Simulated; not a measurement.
Set up this calculation, as the native input.

* Task: single point
* Functional: PBE
* Potentials or basis: all-electron LAPW, scalar-relativistic
* Cutoff: 281 eV (chosen from the basis error)
* Basis error allowed: 0.001 eV/atom
* k mesh: 7 × 7 × 7
* Occupations: fermi-dirac, width 0.05 eV
* Spin: no spin polarisation

Crystal: Sn2Pt.

```
Pt Sn
1.0
     0.00000    3.21250    3.21250
     3.21250    0.00000    3.21250
     3.21250    3.21250    0.00000
Pt Sn
1 2
Direct
  0.00399 0.99779 0.99208
  0.74753 0.74484 0.75776
  0.24811 0.24053 0.26066
```

The cell isn't the ideal one: atoms moved at random, drawn with an rms of 0.05 Å.

The input as run:

input.yaml

```yaml
crystal:
  lattice:
    - [0.0, 3.2125, 3.2125]
    - [3.2125, 0.0, 3.2125]
    - [3.2125, 3.2125, 0.0]
  atoms:
    - { symbol: Pt, position: [0.00399, -0.002206, -0.00792] }
    - { symbol: Sn, position: [0.747532, 0.744838, 0.75776] }
    - { symbol: Sn, position: [0.24811, 0.240527, 0.260657] }
kpoints:
  mp_grid: { grid: [7, 7, 7] }
scf:
  occupations: { method: fermi_dirac, width: 0.05 }
hamiltonian:
  xc: pbe
  pseudopotentials: { kind: all_electron, lapw: { basis_error: 0.001 } }
output:
  forces: true
  stress: true
  eigenvalues: true
  populations: true
```

Potentials or basis: all-electron LAPW, scalar-relativistic.

Run with:

```bash
$ dft run input.yaml --threads 2 --pin off --max-ram 6144MiB --backend cpu --events-out ev --progress --plain --runs-dir out
```

It gave:

- Pressure: 6.7 GPa
- Largest force: 0.513 eV/Å
- Band gap on the k mesh: none (metal or under the smearing width)

Wall time 2.8 min on 2 threads of Arm Neoverse V1 (shared host), peak memory 1.2 GiB.
